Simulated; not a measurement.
# SnO2 in 8 trial structures

SnO2 was placed in 8 structures, taken from a database of computed structures, borrowed from other compounds or built from prototypes, and relaxed with PBEsol and then r2SCAN+rVV10 in a plane-wave code, symmetry kept. Energies are static, from a final single point; gaps are the least over its mesh and special points. Computed values for non-magnetic cells; some structures come from databases, others from prototypes and may be hypothetical.

```
                           start   ends in  volume (Å³/atom)  energy, r2SCAN+rVV10 (meV/atom)  gap, r2SCAN+rVV10 (eV)     shaken (PBEsol)
    database cell Pnnm (6 atoms)  P4_2/mnm             12.00                                0                    1.81   returns (6 atoms)
             SnS2 type (No. 186)    P6_3mc             12.75                              228                    2.37   returns (6 atoms)
database cell P4_2/mnm (6 atoms)  P4_2/mnm             12.00                                0                    1.81   returns (6 atoms)
             PbI2 type (No. 166)      R-3m             12.43                              215                    2.23   returns (6 atoms)
             ZrS2 type (No. 164)     P-3m1             13.16                              241                    2.52   returns (6 atoms)
              TiS2 type (No. 12)      R-3m             12.43                              215                    2.23   returns (6 atoms)
                         anatase  I4_1/amd             13.50                              103                    2.36  returns (12 atoms)
                          rutile  P4_2/mnm             12.00                                0                    1.82  returns (12 atoms)
```
Energies count from the lowest cell; the last column tells what a randomly displaced small cell does when relaxed without symmetry, which tests only the distortions that fit it.

Of the symmetric cells the lowest is the one started from rutile, which ends in P4_2/mnm (No. 136), 103 meV an atom below the next (anatase). Other structures, not tried here, could lie lower.

The start from database cell P4_2/mnm (6 atoms), database cell Pnnm (6 atoms) relaxes into the same structure as rutile. The start from TiS2 type (No. 12) relaxes into the same structure as PbI2 type (No. 166).

The cells in order of energy (the first three):
- rutile: P4_2/mnm, 12.00 Å³ an atom. Sn has 6 O at 2.05–2.06 Å; O has 3 Sn at 2.05–2.06 Å.
- anatase: I4_1/amd, 13.50 Å³ an atom. Sn has 6 O at 2.05–2.08 Å; O has 3 Sn at 2.05–2.08 Å.
- PbI2 type (No. 166): R-3m, 12.43 Å³ an atom. Sn has 6 O at 2.09 Å; O has 3 Sn at 2.09 Å.

The lowest symmetric cell:
```xyz
6
Lattice="4.7446 0.0000 0.0000 0.0000 4.7446 0.0000 0.0000 0.0000 3.1989" Properties=species:S:1:pos:R:3 pbc="T T T"
Sn    0.0000    0.0000    0.0000
Sn    2.3723    2.3723    1.5994
O     1.4507    1.4507    0.0000
O     0.9215    3.8230    1.5994
O     3.8230    0.9215    1.5994
O     3.2938    3.2938    0.0000
```

No spin-orbit coupling is included; it can move band edges with weight on the heavy atoms by tenths of an eV.

Wall-clock times: r2SCAN+rVV10 single point (8 runs, 3 to 6 atoms), 3.6 to 91 s each on 2 threads; r2SCAN+rVV10 relaxation (8 runs, 3 to 6 atoms), 25 s to 4.5 min each on 2 threads; PBEsol relaxation (16 runs, 3 to 12 atoms), 7.5 s to 5.2 min each on 2 threads, plus one NVIDIA H100 GPU for 2 of the runs. They ran on 2 threads of various AMD EPYC, Arm Neoverse and Intel Xeon processors, plus one NVIDIA H100 GPU for 2 of the runs. Launch command of the longest: `dft run input.yaml --threads 2 --pin off --max-ram 2211MiB --backend cpu --events-out ev --progress --plain --runs-dir out`. This isn't a like-for-like benchmark. The hosts were shared, so the times are rough. The program was a development build.
